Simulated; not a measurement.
# Zone-centre modes in AlGaN$_{2}$

These are results of DFT r2SCAN, scalar-relativistic, plane waves, PAW, not measurements. Cutoff 500 eV, Γ-centred 12×12×4 k-points, Gaussian smearing of 0.05 eV. No spin polarisation.

Reference structure (relaxed at this level; it needn't be the usual structure):

```
Al Ga N
1.0
     3.14336    0.00000    0.00000
    -1.57168    2.72223    0.00000
     0.00000    0.00000   10.18610
Al Ga N
2 2 4
Direct
  0.00000 0.00000 0.49966
  0.00000 0.00000 0.99966
  0.66667 0.33333 0.24865
  0.66667 0.33333 0.74865
  0.66667 0.33333 0.05610
  0.66667 0.33333 0.55610
  0.00000 0.00000 0.31379
  0.00000 0.00000 0.81379
```

Harmonic modes by finite displacements of 0.02 Å, without the LO–TO term. The cell doubles the primitive one, so its zone centre also holds the primitive cell's point q = (0, 0, 1/2).

(1) At this geometry, is the structure stable against these modes?

(2) List the wavenumbers in cm⁻¹.

Results:

(1) Yes: no mode is imaginary beyond 10 cm⁻¹, and only the three translations lie near zero.

(2) 0, 0, 0, 114, 114, 167, 167, 191, 191, 240, 351, 425, 574, 574, 576, 576, 605, 646, 646, 647, 647, 720, 740, 822.

Cost: 1 run of about 11 core-minutes, on Arm Neoverse V2 (shared hosts).